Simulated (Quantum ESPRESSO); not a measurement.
Here is a Quantum ESPRESSO 7.5 calculation.

File pw.in:

```
&CONTROL
  calculation = 'scf'
  prefix = 'pwscf'
  outdir = './tmp'
  pseudo_dir = './pseudo'
  tprnfor = .true.
  tstress = .true.
  disk_io = 'nowf'
/
&SYSTEM
  ibrav = 0
  nat = 5
  ntyp = 3
  ecutwfc = 60
  ecutrho = 480
  nbnd = 31
  occupations = 'smearing'
  smearing = 'fd'
  degauss = 0.00367493
/
&ELECTRONS
  conv_thr = 1d-09
  electron_maxstep = 120
  mixing_beta = 0.5
/
ATOMIC_SPECIES
Ti    47.8670 ti_pbe_v1.4.uspp.F.UPF
Al    26.9815 Al.pbe-n-kjpaw_psl.1.0.0.UPF
N     14.0070 N.pbe-n-radius_5.UPF
CELL_PARAMETERS angstrom
   4.1170085867    0.0000000000    0.0000000000
   0.0000000000    4.1170085867    0.0000000000
   0.0000000000    0.0000000000    4.1170085867
ATOMIC_POSITIONS crystal
Ti     0.0025160000    0.4989730000    0.4817430000
Ti     0.4919940000    0.5027150000   -0.0048490000
Ti     0.4949080000   -0.0060890000    0.4970120000
Al    -0.0080310000   -0.0006710000    0.0050960000
N      0.5073290000    0.5073400000    0.5035070000
K_POINTS automatic
7 7 7 0 0 0
```

Potentials or basis: SSSP 1.3 efficiency PBE.

Command:

```bash
$ OMP_NUM_THREADS=1 pw.x -in pw.in > pw.out
```

Problem. Predict the pressure.

Solution. 1.4 GPa.

Problem. Predict the band gap on the k mesh.

Solution. None (metal or under the smearing width).

Problem. Predict the largest force.

Solution. 1.133 eV/Å.

Stress tensor (GPa, compression positive):
```
 1.30 -0.19 -0.27
-0.19  1.48 -0.06
-0.27 -0.06  1.43
```

The PBE single point behind this (5 atoms in its input) took 8.5 min of wall time on one thread of Arm Neoverse V1. The host was shared with other jobs, which can slow a run.
